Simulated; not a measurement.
**NiH under changes of volume**

One of the cells (6.216 Å³/atom); the others are scaled copies at fixed shape and fractional positions:

```xyz
2
Lattice="0.0000 1.8387 1.8387 1.8387 0.0000 1.8387 1.8387 1.8387 0.0000" Properties=species:S:1:pos:R:3 pbc="T T T"
Ni    0.0000    0.0000    0.0000
H     1.8387    1.8387    1.8387
```

The cell comes from a database or a generator and needn't be the stable form of this composition.

* Program: an electronic-structure code
* Functional: PBEsol-PBE
* Potentials or basis: all-electron LAPW, relativistic spinors
* Cutoff: 353 eV (chosen from the basis error)
* Basis error allowed: 0.0005 eV/atom
* k mesh: 9 × 9 × 9
* Occupations: fermi-dirac, width 0.15 eV
* Spin: spin-orbit coupling, no magnetisation

| volume (Å³/atom) | energy over the lowest point (meV/atom) | pressure (GPa) |
| --- | --- | --- |
| 5.843 | 10.29 | 13.0 |
| 5.967 | ? | ? |
| 6.092 | 0.00 | 2.2 |
| 6.216 | 0.70 | -2.4 |
| 6.340 | 4.77 | -6.5 |
| 6.465 | 11.83 | -10.1 |
| 6.589 | 21.58 | -13.4 |

**Question.** What does the run at 5.967 Å³/atom give?

**Answer.** Energy over the lowest point 3.05 meV/atom; pressure 7.3 GPa.

Worked out: A Birch-Murnaghan fit of order 3 (a polynomial in V^(-2/3)) to the other rows has its minimum at 6.13 Å³/atom with B0 = V·E''(V) = 230 GPa and B' = 4.5. It gives 3.06 meV/atom at 5.967 Å³/atom, against the run's 3.05, and -dE/dV = 6.5 GPa, against 7.3.

Energies are extrapolated to zero smearing.

Caveats: the k mesh is thin for a metal, which can move the energy by tens of meV per atom.

Time and hardware: 7 timed runs behind this (PBEsol-PBE single point with spin-orbit coupling; inputs of 2 atoms) took 6.6 to 7.2 s of wall time each (median 7 s), on 2 threads of Intel Xeon 6975P-C (Granite Rapids). Launch command: `dft run input.yaml --threads 2 --pin off --max-ram 5120MiB --backend cpu --events-out ev --progress --plain --runs-dir out`. The hosts were shared, and the program was a development build.
